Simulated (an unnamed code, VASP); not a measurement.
**Sr3SnO: VASP beside the unnamed code**

```xyz
5
Lattice="5.1200 0.0000 0.0000 0.0000 5.1200 0.0000 0.0000 0.0000 5.1200" Properties=species:S:1:pos:R:3 pbc="T T T"
Sn    0.0000    0.0000    0.0000
Sr    2.5600    2.5600    0.0000
Sr    2.5600    0.0000    2.5600
Sr    0.0000    2.5600    2.5600
O     2.5600    2.5600    2.5600
```

Alike in both runs: task band structure; functional RPBE; k mesh 5 × 5 × 5; occupations fermi-dirac, width 0.05 eV; no spin polarisation.

```csv
,VASP,unnamed code
version,VASP 6.6.1,unnamed code
potentials or method,"VASP PAW PBE potentials, release 64 (Sn_d, Sr_sv, O)",unnamed-code PAW
plane-wave cutoff (eV),520,420
valence electrons in the cell,50,50
```

The unnamed code gave:

* gap on the k mesh at the Fermi level (eV): none
* pressure (GPa): 3.3

**Question.** Estimate VASP's values.

**Answer.** gap on the k mesh at the Fermi level (eV): none; pressure (GPa): 3.5.

A gap of «none» marks a metal or a gap that the smearing closes.

Caveats: spin-orbit coupling is left out, which moves the levels of the heavy elements; the PAW data sets were made with another functional, which shifts forces and pressure a little (VASP); the PAW data sets come from PBE, with cores solved anew for the run's functional, which leaves a small shift of forces and pressure (unnamed code).

How long it took:

|  | VASP | unnamed code |
| --- | --- | --- |
| wall time | not given | 17 s |
| run on | 1 core | 2 threads |
| processor | AMD EPYC 9R45 (Zen 5) | Intel Xeon at 2.5 GHz (Skylake/Cascade Lake) |
| launch command | `mpirun -np 1 vasp_std > vasp.out` | `dft run input.yaml --threads 2 --pin off --max-ram 5632MiB --backend cpu --events-out ev --progress --plain --runs-dir out` |

Each time is that of a single run on a shared host, so it is rough. A run may also have computed things that aren't shown. The unnamed code was a development build.
